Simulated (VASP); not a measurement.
## SnS: single point with r2SCAN

SnS:

```xyz
2
Lattice="0.0000 3.2651 3.2651 3.2651 0.0000 3.2651 3.2651 3.2651 0.0000" Properties=species:S:1:pos:R:3 pbc="T T T"
Sn    0.0000    0.0000    0.0000
S     4.8977    4.8977    4.8977
```

Measurements of this composition are mostly on another form, of space group No. 62.

```yaml
Program: VASP 6.6.1
Task: single point
Functional: r2SCAN
Potentials_or_basis: VASP PAW PBE potentials, release 64 (Sn_d, S)
Cutoff: 520 eV
k_mesh: 6 × 6 × 6
Occupations: gaussian, width 0.1 eV
Spin: no spin polarisation
Dipole_correction: no
Further_INCAR_settings: ALGO = Normal; EDIFF = 1e-06; NBANDS = 17
```

```json
{
 "Pressure": "-0.9 GPa",
 "Band gap on the k mesh": "0.38 eV, indirect (least direct gap 0.82 eV)"
}
```

Levels at points of the mesh, in eV from the valence-band top:
| k point | band 6 | band 7 | band 8 | band 9 | band 10 | band 11 | band 12 | band 13 | band 14 | band 15 |
| --- | --- | --- | --- | --- | --- | --- | --- | --- | --- | --- |
| (0.00, 0.00, 0.00) | -13.53 | -4.90 | -2.45 | -2.45 | -2.45 | 2.08 | 2.08 | 2.08 | 5.73 | 8.31 |
| (0.50, 0.00, 0.00) | -12.97 | -7.18 | -2.94 | -2.94 | -1.94 | 2.80 | 2.80 | 3.50 | 7.21 | 8.40 |
| (0.50, 0.50, 0.00) | -12.77 | -7.46 | -3.63 | -3.63 | -0.44 | 0.38 | 4.88 | 4.88 | 5.92 | 8.41 |

Run time: 63 s on 1 thread of Intel(R) Xeon(R) Platinum 8488C (Sapphire Rapids) (shared host), peak memory 0.21 GiB.

Caveat: the PAW data sets were made with another functional, which shifts forces and pressure a little; spin-orbit coupling is left out, which moves the levels of the heavy elements. A k mesh can miss the band edges.
